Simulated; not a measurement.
Ti (P6_3/mmc) under several functionals

**Experimental background.**

“Impact of oxygen ordering on titanium lattice parameters”, 2024, arxiv:2402.07147 reports, for a bulk crystal of Ti at 298 K: lattice constant a 2.9536 ± 0.0001 Å; lattice constant c 4.685 ± 0.0001 Å.

Plane-wave DFT with scalar-relativistic PAW potentials. The same structure was relaxed (cell and atoms, symmetry kept) in separate runs at each level. No spin polarisation.

```tsv
level	cutoff (eV)	k mesh	V (Å³/atom)	a (Å)	c (Å)	B0 (GPa)
LDA	420	18×18×10	16.109	2.864	4.536	–
PBE+D3(BJ)	420	18×18×10	16.504	2.887	4.574	–
PBEsol	420	18×18×10	16.724	2.900	4.591	120
PBE	420	18×18×10	17.389	2.939	4.650	112
```

**Question.** Where does r2SCAN (500 eV, k mesh 18×18×10) fall?

**Answer.** V (Å³/atom) 17.302, a (Å) 2.935, c (Å) 4.638, B0 (GPa) 117. Its volume is between those of PBEsol and PBE. The usual order of volumes, LDA < PBEsol < PBE, holds here (16.109, 16.724, 17.389 Å³/atom). As a rule LDA overbinds; PBEsol, built on the gradient expansion of slowly varying densities, lies between LDA and PBE; PBE's stronger gradient term for exchange weakens bonds. Adding D3 to PBE changes the volume by -5.1 %; the term is attractive, so it pulls cells in. In metals the pairwise form ignores screening by the conduction electrons and often pulls in too far. r2SCAN lies 0.5 % under PBE in volume. B0 goes from 119.8 to 112.2 GPa as the volume grows by 4.0 %; on one curve with B' = 3.5 the volume alone, B ∝ V^(−B'), would give 104.4 GPa, and the rest of the difference is the functional's own stiffness.

For PBE: Measured lattice constant a of Ti: 2.9536 Å (298 K; “Impact of oxygen ordering on titanium lattice parameters”, 2024, arxiv:2402.07147). This calculation gives 2.939 Å (-0.5 %). 4 values of this kind are on record (2.9536 to 2.9646 Å); this one was drawn at random, colder ones first, those with a stated uncertainty first. Against the measured lattice constant c of Ti, 4.685 Å (298 K; “Impact of oxygen ordering on titanium lattice parameters”, 2024, arxiv:2402.07147), the calculated 4.650 Å is off by -0.7 %. 4 values of this kind are on record (4.685 to 4.7036 Å); this one was drawn at random, colder ones first, those with a stated uncertainty first. The calculations are for 0 K without zero-point motion, and in metals axial ratios are sensitive to mesh and smearing.

Cost: 20 of the runs behind this (inputs of 2 atoms) needed 10 to 78 s of wall time each (median 29 s), on one thread of various Arm Neoverse and Intel Xeon processors. Among them: PBE fixed-volume relaxation (4 runs), 10 to 17 s each; PBEsol fixed-volume relaxation (4 runs), 12 to 18 s each; r2SCAN fixed-volume relaxation (7 runs), 29 to 67 s each; PBEsol cell relaxation, 38 s; PBE+D3(BJ) cell relaxation, 48 s; r2SCAN cell relaxation, 78 s. Launch command of the longest: `dft run input.yaml --threads 1 --pin off --max-ram 2560MiB --backend cpu --events-out ev --progress --plain --runs-dir out`. Each time covers all that its run computed. The hosts were shared, so the times are rough. The program was a development build.
